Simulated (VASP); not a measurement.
# C: how does this run end? (energy and pressure at two fixed cells)

C, R-3m (no. 166), 2 atoms in the cell. vdW-DF2; PAW potentials C (PBE set).

INCAR:
```
SYSTEM = C
PREC = Accurate
ENCUT = 520
EDIFF = 1E-7
ISMEAR = 0
SIGMA = 0.02
LREAL = .FALSE.
LASPH = .TRUE.
GGA_COMPAT = .FALSE.
ALGO = Normal
NELM = 150
ISIF = 2
LWAVE = .FALSE.
LCHARG = .FALSE.
GGA = ML
LUSE_VDW = .TRUE.
AGGAC = 1.0
ZAB_VDW = -1.8867
NBANDS = 11
KPAR = 4
```

KPOINTS:
```
Automatic mesh
0
Gamma
  8 8 8
  0 0 0
```

POSCAR.step1:
```
C
1.0
    0.0000000000      1.8010282771      1.8010282771
    1.8010282771      0.0000000000      1.8010282771
    1.8010282771      1.8010282771      0.0000000000
C
2
Direct
    0.7500000000      0.7500000000      0.7500000000
    0.5080935300      0.5080935300      0.5080935300
```

POSCAR.step2:
```
C
1.0
    0.0000000000      1.7833700000      1.7833700000
    1.7833700000      0.0000000000      1.7833700000
    1.7833700000      1.7833700000      0.0000000000
C
2
Direct
    0.7500000000      0.7500000000      0.7500000000
    0.5080935300      0.5080935300      0.5080935300
```

Commands (each step's output is kept before the next begins):
```
cat potpaw_PBE.64/C/POTCAR > POTCAR
cp POSCAR.step1 POSCAR
mpirun -np 4 vasp_std > vasp.out
rm WAVECAR CHG
cp POSCAR.step2 POSCAR
mpirun -np 4 vasp_std > vasp.out
```

## Answer

The run ends normally, but its results are wrong: pressure 4.09 in place of 15.05 GPa; gap on the mesh 3.731 in place of 4.145 eV; energy difference 2.2 in place of -9.3 meV/atom.

Cause: semilocal correlation left on beside the nonlocal term. The van der Waals functional takes its semilocal correlation from the LDA. With AGGAC = 1 the GGA's correlation is counted too.

Changes that mend it:
```
(all steps)
- AGGAC = 1.0
+ AGGAC = 0.0
```

The working inputs serve as the yardstick here. Their own meshes and cutoffs needn't be converged.

Cost: 3 timed runs behind this (inputs of 2 atoms) needed 40 s to 25 min of wall time each, on 4 MPI ranks of Intel Xeon Platinum 8259CL (Skylake/Cascade Lake). For example: vdW-DF2 relaxation, 25 min. The hosts were shared with other jobs.
